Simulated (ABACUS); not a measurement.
# WO3 (Pm-3m) in ABACUS: equation of state, part 2 of 2

ABACUS 3.10.1.

## Step 3: Equation of state, PBEsol, 13.23 Å³/atom (volume scaled by 0.96)

Input file INPUT:

```
INPUT_PARAMETERS
suffix              WO3
calculation         scf
basis_type          pw
pseudo_dir          ./
symmetry            1
dft_functional      pbesol
ecutwfc             84
pseudo_rcut         7
nspin               1
nbands              20
ks_solver           dav
smearing_method     fd
smearing_sigma      0.00367493
scf_thr             1e-08
scf_nmax            100
mixing_type         broyden
mixing_beta         0.7
cal_force           1
cal_stress          1
kpar                4
```

Input file STRU:

```
ATOMIC_SPECIES
W 183.8400 W.upf
O 15.9990 O.upf

LATTICE_CONSTANT
1.8897261246

LATTICE_VECTORS
3.7547632447 0.0000000000 0.0000000000
0.0000000000 3.7547632447 0.0000000000
0.0000000000 0.0000000000 3.7547632447

ATOMIC_POSITIONS
Direct

W
0.0
1
0.0000000000 0.0000000000 0.0000000000 1 1 1

O
0.0
3
0.5000000000 0.0000000000 0.0000000000 1 1 1
0.0000000000 0.5000000000 0.0000000000 1 1 1
0.0000000000 0.0000000000 0.5000000000 1 1 1
```

Input file KPT:

```
K_POINTS
0
Gamma
7 7 7 0 0 0
```

Potentials or basis: PseudoDojo NC SR 0.4.1 PBEsol standard, plane waves.

Command:

```bash
$ OMP_NUM_THREADS=1 mpirun -np 4 abacus > log
```

It converged, with:

- Free energy: -3411.2554 eV
- Pressure: 8.5 GPa
- Band gap on the k mesh: 0.71 eV, indirect (least direct gap 1.71 eV)

Caveat: spin-orbit coupling is left out, which moves the levels of the heavy elements; an odd mesh through Γ misses points on the zone boundary, where band edges often lie.

## Step 4: Equation of state, PBEsol, 13.51 Å³/atom (volume scaled by 0.98)

INPUT is that of step 3.

STRU, as its differences from that of step 3:

```diff
@@ -8,5 +8,5 @@
 LATTICE_VECTORS
-3.7547632447 0.0000000000 0.0000000000
-0.0000000000 3.7547632447 0.0000000000
-0.0000000000 0.0000000000 3.7547632447
+3.7806589820 0.0000000000 0.0000000000
+0.0000000000 3.7806589820 0.0000000000
+0.0000000000 0.0000000000 3.7806589820
```

KPT is that of step 3.

Command:

```bash
$ OMP_NUM_THREADS=1 mpirun -np 4 abacus > log
```

Hardware: 4 MPI ranks of Intel Xeon Platinum 8488C (Sapphire Rapids), shared host.

Results (log left out):

* Free energy: -3411.2946 eV
* Pressure: 2.8 GPa
* Band gap on the k mesh: 0.68 eV, indirect (least direct gap 1.68 eV)

Caveat: spin-orbit coupling is left out, which moves the levels of the heavy elements; an odd mesh through Γ misses points on the zone boundary, where band edges often lie.

## Step 5: Equation of state, PBEsol, 13.79 Å³/atom

INPUT is that of step 4.

STRU, as its differences from that of step 4:

```diff
@@ -8,5 +8,5 @@
 LATTICE_VECTORS
-3.7806589820 0.0000000000 0.0000000000
-0.0000000000 3.7806589820 0.0000000000
-0.0000000000 0.0000000000 3.7806589820
+3.8062047500 0.0000000000 0.0000000000
+0.0000000000 3.8062047500 0.0000000000
+0.0000000000 0.0000000000 3.8062047500
```

KPT is that of step 4.

Command:

```bash
$ OMP_NUM_THREADS=1 mpirun -np 4 abacus > log
```

It converged, with:

| Item | Value |
| --- | --- |
| Free energy | -3411.2972 eV |
| Pressure | -2.2 GPa |
| Band gap on the k mesh | 0.66 eV, indirect (least direct gap 1.64 eV) |

Caveat: spin-orbit coupling is left out, which moves the levels of the heavy elements; an odd mesh through Γ misses points on the zone boundary, where band edges often lie.

## Step 6: Equation of state, PBEsol, 14.06 Å³/atom (volume scaled by 1.02)

INPUT is that of step 5.

STRU, as its differences from that of step 5:

```diff
@@ -8,5 +8,5 @@
 LATTICE_VECTORS
-3.8062047500 0.0000000000 0.0000000000
-0.0000000000 3.8062047500 0.0000000000
-0.0000000000 0.0000000000 3.8062047500
+3.8314121386 0.0000000000 0.0000000000
+0.0000000000 3.8314121386 0.0000000000
+0.0000000000 0.0000000000 3.8314121386
```

KPT is that of step 5.

Potentials or basis: PseudoDojo NC SR 0.4.1 PBEsol standard, plane waves.

Command:

```bash
$ OMP_NUM_THREADS=1 mpirun -np 4 abacus > log
```

The run converged. Its results:

```
Free energy            : -3411.2670 eV
Pressure               : -6.7 GPa
Band gap on the k mesh : 0.63 eV, indirect (least direct gap 1.61 eV)
```

Caveat: spin-orbit coupling is left out, which moves the levels of the heavy elements; an odd mesh through Γ misses points on the zone boundary, where band edges often lie.

## Step 7: Equation of state, PBEsol, 14.34 Å³/atom (volume scaled by 1.04)

INPUT is that of step 6.

STRU, as its differences from that of step 6:

```diff
@@ -8,5 +8,5 @@
 LATTICE_VECTORS
-3.8314121386 0.0000000000 0.0000000000
-0.0000000000 3.8314121386 0.0000000000
-0.0000000000 0.0000000000 3.8314121386
+3.8562921353 0.0000000000 0.0000000000
+0.0000000000 3.8562921353 0.0000000000
+0.0000000000 0.0000000000 3.8562921353
```

KPT is that of step 6.

Command:

```bash
$ OMP_NUM_THREADS=1 mpirun -np 4 abacus > log
```

It converged, with:

```yaml
Free_energy: -3411.2074 eV
Pressure: -10.7 GPa
Band_gap_on_the_k_mesh: 0.60 eV, indirect (least direct gap 1.57 eV)
```

Caveat: spin-orbit coupling is left out, which moves the levels of the heavy elements; an odd mesh through Γ misses points on the zone boundary, where band edges often lie.

## Step 8: Equation of state, PBEsol, 14.61 Å³/atom (volume scaled by 1.06)

INPUT is that of step 7.

STRU, as its differences from that of step 7:

```diff
@@ -8,5 +8,5 @@
 LATTICE_VECTORS
-3.8562921353 0.0000000000 0.0000000000
-0.0000000000 3.8562921353 0.0000000000
-0.0000000000 0.0000000000 3.8562921353
+3.8808551679 0.0000000000 0.0000000000
+0.0000000000 3.8808551679 0.0000000000
+0.0000000000 0.0000000000 3.8808551679
```

KPT is that of step 7.

Command:

```bash
$ OMP_NUM_THREADS=1 mpirun -np 4 abacus > log
```

Results (log left out):

```
Free energy            : -3411.1216 eV
Pressure               : -14.3 GPa
Band gap on the k mesh : 0.57 eV, indirect (least direct gap 1.53 eV)
```

Caveat: spin-orbit coupling is left out, which moves the levels of the heavy elements; an odd mesh through Γ misses points on the zone boundary, where band edges often lie.

## Step 9: Equation of state, PBEsol

Potentials or basis: PseudoDojo NC SR 0.4.1 PBEsol standard, plane waves.

This step only gathers the single runs of the series.

Results:

- Equilibrium volume: 13.67 Å³/atom
- Bulk modulus: 247 GPa
- Pressure derivative of the bulk modulus: 4.5

Energy against volume, from the lowest point:
```csv
volume (Å³/atom),energy (meV/atom)
12.958,30.50
13.234,10.45
13.510,0.65
13.785,0.00
14.061,7.56
14.337,22.45
14.612,43.91
```

Spin-orbit coupling is left out, which matters for the levels of W.
